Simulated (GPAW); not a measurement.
# InP (P6_3mc) in GPAW: a series of runs

The runs below take InP through band structure, equation of state, dielectric tensor, G0W0 quasiparticle levels, with PBEsol, r2SCAN, PBE.

All numbers are computed with GPAW 26.7.0; they aren't measurements. Logs are shortened: lines on timing, memory, paths and dates and some standing lists are left out, and cuts for length are marked. The log counts tension as positive stress, the text compression.

### 1 The structure

It takes space group P6_3mc (No. 186, hexagonal). The conventional cell has a = 4.168 Å, b = 4.168 Å, c = 6.840 Å, α = 90.00°, β = 90.00°, γ = 120.00°. In (site symmetry 3m) has 4 P at 2.55 to 2.56 Å as nearest neighbours. P (site symmetry 3m) is surrounded by 4 In at 2.55 to 2.56 Å.

Measurements of this composition are mostly on another form, of space group No. 216.

### 2 Band structure, PBEsol

run.py

```python
from ase import Atoms
from ase.dft.bandgap import bandgap
from ase.io import write
from ase.units import GPa
from gpaw import GPAW, PW, setup_paths

setup_paths.insert(0, '.')

atoms = Atoms(['In', 'In', 'P', 'P'],
              cell=[[4.1681106533, 0.0, 0.0],
                    [-2.0840553266, 3.6096897115, 0.0],
                    [0.0, 0.0, 6.83999007]],
              scaled_positions=[[0.3333333333, 0.6666666667, 0.00019625],
                                [0.6666666667, 0.3333333333, 0.50019625],
                                [0.3333333333, 0.6666666667, 0.37480475],
                                [0.6666666667, 0.3333333333, 0.87480475]],
              pbc=True)

calc = GPAW(mode=PW(600),
            xc='PBEsol',
            kpts={'size': (6, 6, 3), 'gamma': True},
            occupations={'name': 'fermi-dirac', 'width': 0.05},
            nbands=31,
            convergence={'density': 1e-05, 'energy': 1e-05},
            maxiter=150,
            txt='gpaw.txt')
atoms.calc = calc
energy = atoms.get_potential_energy()
forces = atoms.get_forces()
stress = atoms.get_stress()
calc.write('gs.gpw')
write('result.traj', atoms)
print(f'Energy: {energy:.6f} eV')
print('Forces (eV/A):')
print(forces.round(4))
print('Stress (GPa):', (stress / GPa).round(3))
print('Fermi level:', round(calc.get_fermi_level(), 4), 'eV')
print(f'Gap: {bandgap(calc)[0]:.4f} eV, direct: {bandgap(calc, direct=True)[0]:.4f} eV')

path = atoms.cell.bandpath('GMKGALHA,LM,KH', npoints=100, eps=1e-4)
bs_calc = calc.fixed_density(kpts=path, symmetry='off', nbands=51,
                             convergence={'bands': 'CBM+6.0', 'eigenstates': 1e-6}, txt='bands.txt')
bs = bs_calc.band_structure()
bs.write('bs.json')
print(f'Gap on the path: {bandgap(bs_calc)[0]:.4f} eV')
```

Potentials or basis: PAW data sets generated in the run's folder for this functional, pw.

On the command line:

```sh
$ gpaw-setup -f PBEsol In P
$ OMP_NUM_THREADS=1 python run.py
```

gpaw.txt:

```text
__  _  _
 | _ |_)|_||  |
 |__||  | ||/\| - 26.7.0

Input parameters:
  mode=PW(ecut=600.0),
  convergence={'density': 1e-05, 'energy': 1e-05},
  kpts=MonkhorstPack(size=(6, 6, 3), gamma=True),
  maxiter=150,
  nbands=31,
  occupations=Occupations(name='fermi-dirac', width=0.05),
  xc=XC(name='PBEsol')

Diagonalizing LCAO Hamiltonian
Converting LCAO to pw mode

            P

            In
        P

        In

Atoms  # Å, Bohr magnetons
|   | symbol |         x |        y |        z |    initial magnetic moments |
|---|--------|-----------|----------|----------|-----------------------------|
| 0 |     In | -0.000000 | 2.406460 | 0.001342 | ( 0.0000,  0.0000,  0.0000) |
| 1 |     In |  2.084055 | 1.203230 | 3.421337 | ( 0.0000,  0.0000,  0.0000) |
| 2 |      P | -0.000000 | 2.406460 | 2.563661 | ( 0.0000,  0.0000,  0.0000) |
| 3 |      P |  2.084055 | 1.203230 | 5.983656 | ( 0.0000,  0.0000,  0.0000) |

Unit cell  # Å
| periodic |         x |        y |        z |  lengths |     angles |
|----------|-----------|----------|----------|----------|------------|
|      yes |  4.168111 | 0.000000 | 0.000000 | 4.168111 |  90.000000 |
|      yes | -2.084055 | 3.609690 | 0.000000 | 4.168111 |  90.000000 |
|      yes |  0.000000 | 0.000000 | 6.839990 | 6.839990 | 120.000000 |

Number of symmetries: 6
Symmetry operations  # r_c * U_cc + t_c -> r_c
|   | kind |            matrix            |
|---|------|------------------------------|
| 0 |  σ   |  1, 1, 0,  0,-1, 0,  0, 0, 1 |
| 1 |  E   |  1, 0, 0,  0, 1, 0,  0, 0, 1 |
| 2 |  C3  |  0, 1, 0, -1,-1, 0,  0, 0, 1 |
| 3 |  σ   |  0,-1, 0, -1, 0, 0,  0, 0, 1 |
| 4 |  σ   | -1, 0, 0,  1, 1, 0,  0, 0, 1 |
| 5 |  C3  | -1,-1, 0,  1, 0, 0,  0, 0, 1 |

BZ-sampling:
  Number of BZ points: 108
  Number of IBZ points: 17

  Monkhorst-Pack size: [6, 6, 3]
  Monkhorst-Pack shift: [0.08333333333333333, 0.08333333333333333, 0.0]

K-points  # in reciprocal-cell coordinates
|     |                                coordinates |     weight |
|-----|--------------------------------------------|------------|
|   0 | (  0.00000000,   0.00000000,   0.00000000) | 0.00925926 |
|   1 | (  0.00000000,   0.00000000,   0.33333333) | 0.01851852 |
|   2 | (  0.16666667,   0.00000000,  -0.33333333) | 0.05555556 |
|   3 | (  0.16666667,   0.00000000,   0.00000000) | 0.05555556 |
|   4 | (  0.16666667,   0.00000000,   0.33333333) | 0.05555556 |
|   5 | (  0.33333333,  -0.16666667,   0.00000000) | 0.05555556 |
|   6 | (  0.33333333,  -0.16666667,   0.33333333) | 0.11111111 |
|   7 | (  0.33333333,   0.00000000,  -0.33333333) | 0.05555556 |
|   8 | (  0.33333333,   0.00000000,   0.00000000) | 0.05555556 |
|   9 | (  0.33333333,   0.00000000,   0.33333333) | 0.05555556 |
| ... |                                            |            |
|  16 | (  0.50000000,   0.50000000,   0.33333333) | 0.05555556 |

Plane wave coefficients: 3450
Cutoff: 600.0 eV

Spin-components: 1 (collinear spins)
Bands:           31
Projectors:      22
Spin-degeneracy: 2
Datatype:        complex128

Parallelization:
  kpt:    1
  domain: 1
  band:   1

Density:
  Valence electrons: 36.0
  Components: 1
  Grid points: [24 24 40]
  Charge: 0.0  # |e|

Potential:
  Grid points: [24 24 40]

species:
  In:
    name:    Indium
    Z:       49.0
    valence: 13
    core:    36
    charge:  0.0  # [|e|]
    compensation charges:
      type: gauss
      rc: 0.36  # [Å]
      lmax: 2
    cutoffs:
      filter: 2.09  # [Å]
      core: 2.48  # [Å]
    projectors
    | kind |    occ | energy [eV] | rcut [Å] |
    |------|--------|-------------|----------|
    |   5s |  2.000 |      -8.248 |    1.185 |
    |   5p |  1.000 |      -2.521 |    1.244 |
    |   4d | 10.000 |     -18.596 |    1.148 |
    |    s |        |      18.964 |    1.185 |
    |    p |        |      24.691 |    1.244 |
    |    d |        |       8.615 |    1.148 |

    Using partial waves for In as LCAO basis

  P:
    name:    Phosphorus
    Z:       15.0
    valence: 5
    core:    10
    charge:  0.0  # [|e|]
    compensation charges:
      type: gauss
      rc: 0.30  # [Å]
      lmax: 2
    cutoffs:
      filter: 1.69  # [Å]
      core: 1.81  # [Å]
    projectors
    | kind |    occ | energy [eV] | rcut [Å] |
    |------|--------|-------------|----------|
    |   3s |  2.000 |     -13.916 |    0.953 |
    |   3p |  3.000 |      -5.479 |    0.953 |
    |    s |        |      13.296 |    0.953 |
    |    p |        |      21.732 |    0.953 |
    |    d |        |       0.000 |    0.953 |

    Using partial waves for P as LCAO basis

Reference energy: -338379.001931  # eV

eigensolver:
  PPCG
  Converge bands: occupied
  niter=2

density mixing:
  MSR1-Mixer
  Pratt-step length: 0.05
  Maximum mixing coefficient: 0.75
  Old densities: 10
  SVD Regularization: 0.005
  Good broyden scale: 1.0
  Trust region scale: 1.0
  Backstep threshold: 4.0
  History deletion threshold: 6.0
  Fourier metric: weight=20.0, sigma=0.015

occupation numbers:
  Fermi-Dirac:
    width: 0.0500  # eV

poisson solver:
  ecut: 4800.0  # eV

xc functional:
  name: PBEsol with 2 nearest neighbor stencil

convergence criteria:
- Maximum integral of absolute [dens]ity change: 1e-05 electrons / valence electron
- Maximum [total energy] change in last 3 cyles: 1e-05 eV / valence electron
- Maximum integral of absolute [eigenst]ate change: 4e-08 eV^2 / valence electron
maximum number of iterations: 150

SCF iterations
|iter     | |      energy | eigst |  dens |
|---------|-|-------------|-------|-------|
|iter:   1| |  -19.416295 | -0.27 |       |
|iter:   2| |  -19.276026 | -2.16 | -1.13 |
|iter:   3| |  -18.731631 | -1.71 | -1.17 |
|iter:   4| |  -18.723553 | -3.16 | -1.75 |
|iter:   5| |  -18.722907 | -3.95 | -2.29 |
|iter:   6| |  -18.722975 | -5.23 | -3.01 |
|iter:   7| |  -18.722984c| -6.28 | -3.54 |
|iter:   8| |  -18.722983c| -7.26 | -4.21 |
|iter:   9| |  -18.722983c| -8.43c| -4.74 |
|iter:  10| |  -18.722983c| -8.89c| -5.43c|

Converged in 10 steps
Energy contributions relative to reference atoms: (reference = -338379.001931)

Energy contributions:
  Kinetic:          36.951381
  Coulomb:         -34.496782
  Zero:              0.245512
  External:          0.000000
  Xc:              -21.423058
  Entropy:          -0.000071
  Spinorbit:         0.000000
  ----------------------------
  Free energy:     -18.723018
  Extrapolated:    -18.722983

dipole moment: (-0.000005, 0.000006, -19.796311)  # |e|*Ang

Fermi level: 4.932
Eigenvalues  # (at kpt = [0.000, 0.000, 0.000])
| band index |      eig [eV] | occ [0-2] |
|------------|---------------|-----------|
|          0 |        -9.563 |     2.000 |
|        ... |               |           |
|         10 |        -6.818 |     2.000 |
|         11 |        -5.127 |     2.000 |
|         12 |        -1.104 |     2.000 |
|         13 |         3.609 |     2.000 |
|         14 |         3.609 |     2.000 |
|         15 |         4.528 |     1.999 |
[... 8 lines left out ...]
|         24 |         9.990 |     0.000 |
|         25 |        12.123 |     0.000 |
|        ... |               |           |
|         30 |        14.146 |     0.000 |

Gap: 0.554 eV
Transition (v -> c):
  (s=0, k=0, n=17, [0.00, 0.00, 0.00]) -> (s=0, k=0, n=18, [0.00, 0.00, 0.00])
No difference between direct/indirect transitions

Forces  # eV/Ang
|        x |       y |        z |
|----------|---------|----------|
|  0.00000 | 0.00000 | -0.00009 |  # In   0
|  0.00000 | 0.00000 | -0.00022 |  # In   1
|  0.00000 | 0.00000 |  0.00002 |  # P    2
| -0.00000 | 0.00000 |  0.00018 |  # P    3

Stress tensor  # eV/Ang^3
|         x |         y |         z |
|-----------|-----------|-----------|
|  0.006985 | -0.000000 | -0.000000 |
| -0.000000 |  0.006985 |  0.000000 |
| -0.000000 |  0.000000 |  0.007086 |

# Writing to gs.gpw (mode='')
```

Run time: 3.5 min. Hardware: 1 thread of Intel Xeon Platinum 8375C at 2.90GHz (Ice Lake), shared host; peak memory 0.59 GiB.

What came out:

- Free energy: -18.7230 eV
- Pressure: -1.1 GPa
- Band gap on the k mesh: 0.55 eV, direct
- Band gap along the path: 0.55 eV, direct

Levels at the corners of the path, in eV from the valence-band top:
```csv
point,band 14,band 15,band 16,band 17,band 18,band 19,band 20,band 21,band 22,band 23
Γ,-1.03,-1.03,-0.11,0.00,0.00,0.55,1.09,3.85,3.85,4.14
M,-4.90,-3.48,-2.32,-1.96,-1.00,1.75,2.42,3.58,4.68,5.48
K,-5.26,-3.88,-2.55,-2.55,-2.31,2.50,4.18,4.18,6.15,6.15
Γ,-1.03,-1.03,-0.11,0.00,0.00,0.55,1.09,3.85,3.85,4.14
A,-3.51,-0.57,-0.57,-0.57,-0.57,1.66,1.66,4.45,4.45,4.45
L,-5.70,-1.81,-1.81,-1.75,-1.75,1.65,1.65,3.21,3.21,6.48
H,-5.67,-3.24,-3.24,-1.45,-1.45,2.42,2.42,4.55,4.55,5.47
A,-3.51,-0.57,-0.57,-0.57,-0.57,1.66,1.66,4.45,4.45,4.45
L,-5.70,-1.81,-1.81,-1.75,-1.75,1.65,1.65,3.21,3.21,6.48
M,-4.90,-3.48,-2.32,-1.96,-1.00,1.75,2.42,3.58,4.68,5.48
K,-5.26,-3.88,-2.55,-2.55,-2.31,2.50,4.18,4.18,6.15,6.15
H,-5.67,-3.24,-3.24,-1.45,-1.45,2.42,2.42,4.55,4.55,5.47
```

Caveat: spin-orbit coupling is left out, which moves the levels of the heavy elements.

### 3 Equation of state, PBEsol

run.py

```python
from ase import Atoms
from ase.eos import EquationOfState
from ase.io import Trajectory
from ase.units import GPa
from gpaw import GPAW, PW, setup_paths

setup_paths.insert(0, '.')

atoms = Atoms(['In', 'In', 'P', 'P'],
              cell=[[4.1681106533, 0.0, 0.0],
                    [-2.0840553266, 3.6096897115, 0.0],
                    [0.0, 0.0, 6.83999007]],
              scaled_positions=[[0.3333333333, 0.6666666667, 0.00019625],
                                [0.6666666667, 0.3333333333, 0.50019625],
                                [0.3333333333, 0.6666666667, 0.37480475],
                                [0.6666666667, 0.3333333333, 0.87480475]],
              pbc=True)

traj = Trajectory('eos.traj', 'w')
volumes, energies = [], []
for x in [0.94, 0.96, 0.98, 1.0, 1.02, 1.04, 1.06]:
    a = atoms.copy()
    a.set_cell(atoms.cell * x**(1 / 3), scale_atoms=True)
    calc = GPAW(mode=PW(600),
                xc='PBEsol',
                kpts={'size': (6, 6, 3), 'gamma': True},
                occupations={'name': 'fermi-dirac', 'width': 0.05},
                nbands=31,
                convergence={'density': 1e-05, 'energy': 1e-05},
                maxiter=150,
                txt=f'eos-{x:.2f}.txt')
    a.calc = calc
    energies.append(a.get_potential_energy(force_consistent=True))
    volumes.append(a.get_volume())
    p = -a.get_stress()[:3].mean() / GPa
    calc.write(f'eos-{x:.2f}.gpw')
    traj.write(a)
    print(f'{x:.2f} {volumes[-1]:10.4f} A^3 {energies[-1]:14.6f} eV {p:9.3f} GPa', flush=True)

v0, e0, B = EquationOfState(volumes, energies, eos='birchmurnaghan').fit()
print(f'V0 = {v0:.4f} A^3, E0 = {e0:.6f} eV, B0 = {B / GPa:.2f} GPa')
```

Potentials or basis: PAW data sets generated in the run's folder for this functional, pw.

On the command line:

```sh
$ gpaw-setup -f PBEsol In P
$ OMP_NUM_THREADS=1 python run.py
```

What it wrote:

```text
__  _  _
 | _ |_)|_||  |
 |__||  | ||/\| - 26.7.0

Input parameters:
  mode=PW(ecut=600.0),
  convergence={'density': 1e-05, 'energy': 1e-05},
  kpts=MonkhorstPack(size=(6, 6, 3), gamma=True),
  maxiter=150,
  nbands=31,
  occupations=Occupations(name='fermi-dirac', width=0.05),
  xc=XC(name='PBEsol')

Diagonalizing LCAO Hamiltonian
Converting LCAO to pw mode

            P

            In
        P

        In

Atoms  # Å, Bohr magnetons
|   | symbol |         x |        y |        z |    initial magnetic moments |
|---|--------|-----------|----------|----------|-----------------------------|
| 0 |     In | -0.000000 | 2.357335 | 0.001315 | ( 0.0000,  0.0000,  0.0000) |
| 1 |     In |  2.041512 | 1.178667 | 3.351495 | ( 0.0000,  0.0000,  0.0000) |
| 2 |      P | -0.000000 | 2.357335 | 2.511326 | ( 0.0000,  0.0000,  0.0000) |
| 3 |      P |  2.041512 | 1.178667 | 5.861506 | ( 0.0000,  0.0000,  0.0000) |

Unit cell  # Å
| periodic |         x |        y |        z |  lengths |     angles |
|----------|-----------|----------|----------|----------|------------|
|      yes |  4.083023 | 0.000000 | 0.000000 | 4.083023 |  90.000000 |
|      yes | -2.041512 | 3.536002 | 0.000000 | 4.083023 |  90.000000 |
|      yes |  0.000000 | 0.000000 | 6.700359 | 6.700359 | 120.000000 |

Number of symmetries: 6
Symmetry operations  # r_c * U_cc + t_c -> r_c
|   | kind |            matrix            |
|---|------|------------------------------|
| 0 |  σ   |  1, 1, 0,  0,-1, 0,  0, 0, 1 |
| 1 |  E   |  1, 0, 0,  0, 1, 0,  0, 0, 1 |
| 2 |  C3  |  0, 1, 0, -1,-1, 0,  0, 0, 1 |
[... 129 lines left out ...]
convergence criteria:
- Maximum integral of absolute [dens]ity change: 1e-05 electrons / valence electron
- Maximum [total energy] change in last 3 cyles: 1e-05 eV / valence electron
- Maximum integral of absolute [eigenst]ate change: 4e-08 eV^2 / valence electron
maximum number of iterations: 150

SCF iterations
|iter     | |      energy | eigst |  dens |
|---------|-|-------------|-------|-------|
|iter:   1| |  -19.421556 | -0.22 |       |
|iter:   2| |  -19.276090 | -2.14 | -1.13 |
|iter:   3| |  -18.692353 | -1.68 | -1.17 |
|iter:   4| |  -18.684000 | -3.12 | -1.75 |
|iter:   5| |  -18.683386 | -3.94 | -2.28 |
|iter:   6| |  -18.683453 | -5.27 | -2.99 |
|iter:   7| |  -18.683461c| -6.30 | -3.56 |
|iter:   8| |  -18.683460c| -7.26 | -4.26 |
|iter:   9| |  -18.683460c| -8.34c| -4.73 |
|iter:  10| |  -18.683460c| -8.84c| -5.29c|

Converged in 10 steps
Energy contributions relative to reference atoms: (reference = -338379.001931)

Energy contributions:
  Kinetic:          46.826507
  Coulomb:         -42.255676
  Zero:              0.243555
  External:          0.000000
  Xc:              -23.497844
  Entropy:          -0.000004
  Spinorbit:         0.000000
  ----------------------------
  Free energy:     -18.683462
  Extrapolated:    -18.683460

dipole moment: (0.000004, 0.000000, -19.266818)  # |e|*Ang

Fermi level: 5.771
Eigenvalues  # (at kpt = [0.000, 0.000, 0.000])
| band index |      eig [eV] | occ [0-2] |
|------------|---------------|-----------|
|          0 |        -9.064 |     2.000 |
|        ... |               |           |
|         10 |        -6.586 |     2.000 |
|         11 |        -4.681 |     2.000 |
|         12 |        -0.776 |     2.000 |
|         13 |         4.181 |     2.000 |
|         14 |         4.181 |     2.000 |
|         15 |         5.188 |     2.000 |
[... 8 lines left out ...]
|         24 |        10.723 |     0.000 |
|         25 |        12.997 |     0.000 |
|        ... |               |           |
|         30 |        14.879 |     0.000 |

Gap: 0.895 eV
Transition (v -> c):
  (s=0, k=0, n=17, [0.00, 0.00, 0.00]) -> (s=0, k=0, n=18, [0.00, 0.00, 0.00])
No difference between direct/indirect transitions

Stress tensor  # eV/Ang^3
|         x |         y |         z |
|-----------|-----------|-----------|
| -0.020816 |  0.000000 |  0.000000 |
|  0.000000 | -0.020816 |  0.000000 |
|  0.000000 |  0.000000 | -0.020906 |

# Writing to eos-0.94.gpw (mode='')
```

eos-0.96.txt:

```text
SCF iterations
|iter     | |      energy | eigst |  dens |
|---------|-|-------------|-------|-------|
|iter:   1| |  -19.438018 | -0.24 |       |
|iter:   2| |  -19.294398 | -2.15 | -1.13 |
|iter:   3| |  -18.724953 | -1.69 | -1.17 |
|iter:   4| |  -18.716671 | -3.14 | -1.75 |
|iter:   5| |  -18.716042 | -3.94 | -2.28 |
|iter:   6| |  -18.716110 | -5.26 | -2.99 |
[... 46 lines left out ...]

Gap: 0.779 eV
Transition (v -> c):
  (s=0, k=0, n=17, [0.00, 0.00, 0.00]) -> (s=0, k=0, n=18, [0.00, 0.00, 0.00])
No difference between direct/indirect transitions

Stress tensor  # eV/Ang^3
|         x |         y |         z |
|-----------|-----------|-----------|
| -0.010475 |  0.000000 | -0.000000 |
|  0.000000 | -0.010475 | -0.000000 |
| -0.000000 | -0.000000 | -0.010486 |

# Writing to eos-0.96.gpw (mode='')
```

Run time: 3.4 min. Hardware: 1 thread of Intel Xeon Platinum 8375C at 2.90GHz (Ice Lake), shared host; peak memory 0.38 GiB.

What came out:

```
Equilibrium volume                        : 25.30 Å³/atom
Bulk modulus at fixed shape and positions : 67 GPa
Pressure derivative of the bulk modulus   : 4.7
```

Energy against volume, from the lowest point:
| volume (Å³/atom) | energy (meV/atom) |
| --- | --- |
| 24.184 | 11.27 |
| 24.699 | 3.11 |
| 25.213 | 0.00 |
| 25.728 | 1.39 |
| 26.242 | 6.78 |
| 26.757 | 15.74 |
| 27.272 | 27.87 |

Caveat: the cell was scaled at fixed shape and fractional positions, which overstates the stiffness of a crystal with free parameters, most of all of layers and chains.

[end of part 1 of 3]
